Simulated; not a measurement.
Crystal: CuPd.

```
Pd Cu
1.0
     1.35458    0.78207    4.21895
    -1.35458    0.78207    4.21895
     0.00000   -1.56413    4.21895
Pd Cu
1 1
Direct
  0.50000 0.50000 0.50000
  0.00000 0.00000 0.00000
```

The cell comes from a database or a generator and needn't be the stable form of this composition.

Base run:

* Program: an electronic-structure code
* Functional: PBEsol
* Potentials or basis: built-in PAW
* Cutoff: 420 eV
* Density cutoff: 1680 eV
* k mesh: 11 × 11 × 11
* Occupations: fermi-dirac, width 0.05 eV
* Spin: no spin polarisation

Its results: band gap on the k mesh none (metal or under the smearing width); pressure -4.0 GPa.

The run is repeated on the same cell with these changes: functional from PBEsol to BLYP. What comes out?

Band gap on the k mesh none (metal or under the smearing width); pressure 14.5 GPa.

BLYP binds less tightly than PBEsol, so the same cell stands under more pressure.

Caveats: the PAW data sets come from PBE, with cores solved anew for the run's functional, which leaves a small shift of forces and pressure; the potentials were made for another functional, which shifts forces and pressure (some runs).

Not every run made on this cell is shown here.

Wall-clock times with 2 atoms in the input: PBEsol single point, 4.6 s on one thread of Intel Xeon at 2.3 GHz; BLYP band structure, 12 s on 2 threads of AMD EPYC (Zen 3). The times give a sense of scale, and aren't a controlled comparison. The hosts were shared, so the times are rough. The program was a development build.
